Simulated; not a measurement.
# CrB4: properties at the relaxed cell

The task here is to estimate one member of a computed series from the others.

Program: an electronic-structure code. Level of theory: DFT PBE, scalar-relativistic, plane waves, PAW. These are calculated values, not measurements.

### The system as given

The structure is orthorhombic, space group Pnnm (No. 58). The conventional cell has a = 4.720 Å, b = 5.469 Å, c = 2.850 Å, α = 90.00°, β = 90.00°, γ = 90.00°. Cr (site symmetry 2/m) has 12 B at 2.05 to 2.25 Å as nearest neighbours. Around B (site symmetry m) lie 5 B at 1.73 to 2.13 Å and 3 Cr at 2.15 to 2.25 Å. B (site symmetry m) is surrounded by 4 B at 1.73 to 1.85 Å and 3 Cr at 2.05 to 2.17 Å.

As a file:

```
Cr B
1.0
     4.71951    0.00000    0.00000
     0.00000    5.46930    0.00000
     0.00000    0.00000    2.84979
Cr B
2 8
Direct
  0.50000 0.50000 0.50000
  0.00000 0.00000 0.00000
  0.66479 0.86669 0.50000
  0.33521 0.13331 0.50000
  0.16479 0.63331 0.00000
  0.83521 0.36669 0.00000
  0.72376 0.17911 0.50000
  0.27624 0.82089 0.50000
  0.22376 0.32089 0.00000
  0.77624 0.67911 0.00000
```

It goes back to an entry of the Materials Project, which need not be the stable form.

It is the result of an earlier relaxation at this level (volume 7.36 Å³/atom; gap on the mesh: none (metal)).

The first run:

Input file input.yaml:

```yaml
crystal:
  lattice:
    - [4.719512104, 0.0, 0.0]
    - [0.0, 5.469299642, 0.0]
    - [0.0, 0.0, 2.849793647]
  atoms:
    - { symbol: Cr, position: [0.5, 0.5, 0.5] }
    - { symbol: Cr, position: [0.0, 0.0, 0.0] }
    - { symbol: B, position: [0.6647891417, 0.8666942322, 0.5] }
    - { symbol: B, position: [0.3352108583, 0.1333057678, 0.5] }
    - { symbol: B, position: [0.1647891417, 0.6333057678, 0.0] }
    - { symbol: B, position: [0.8352108583, 0.3666942322, 0.0] }
    - { symbol: B, position: [0.7237594832, 0.1791149525, 0.5] }
    - { symbol: B, position: [0.2762405168, 0.8208850475, 0.5] }
    - { symbol: B, position: [0.2237594832, 0.3208850475, 0.0] }
    - { symbol: B, position: [0.7762405168, 0.6791149525, 0.0] }
basis:
  ecutwfc: 420
kpoints:
  mp_grid: { grid: [8, 8, 12] }
hamiltonian:
  xc: pbesol
scf:
  occupations: { method: gaussian, width: 0.1 }
output:
  forces: true
  stress: true
  eigenvalues: true
relax:
  adjacent_minimum: "off"
  f_tol: 0.005
  max_steps: 50
  cell: { stress_tol: 0.05 }
```

Command:

```console
$ dft run input.yaml --threads 2 --pin off --max-ram 5120MiB --backend cpu --events-out ev --progress --plain --runs-dir out
```

Among the steps run: The cell under PBEsol; The cell under PBE+D3(BJ); Relaxing with LDA; Relaxing with r2SCAN.

One of the session's tables, all rows but one given; the rest of the session is left out.

It belongs to the step «One structure, several functionals». 

| functional | a (Å) | b (Å) | c (Å) | volume (Å³/atom) |
| --- | --- | --- | --- | --- |
| PBE | 4.720 | 5.469 | 2.850 | 7.36 |
| PBEsol | 4.682 | 5.448 | 2.827 | 7.21 |
| PBE+D3(BJ) | ? | ? | ? | ? |
| LDA | 4.647 | 5.407 | 2.805 | 7.05 |
| r2SCAN | 4.704 | 5.445 | 2.846 | 7.29 |

Estimate the missing values for PBE+D3(BJ).

As computed: a (Å): 4.678; b (Å): 5.439; c (Å): 2.821; volume (Å³/atom): 7.18. In the column «a (Å)» it lies between LDA (4.647) and PBEsol (4.682).

Spin polarisation is off in the runs that give these values; a magnetic solution could lie lower.

Wall time of the runs with 10 atoms in the input, where recorded: LDA cell relaxation, 2 min; PBE cell relaxation, 2.1 min; PBE+D3(BJ) cell relaxation, 2.2 min; PBEsol cell relaxation, 2.3 min; r2SCAN cell relaxation, 4 min. They ran on 2 threads of Arm Neoverse V1. This isn't a like-for-like benchmark. The hosts were shared, so the times are rough. The program was a development build.
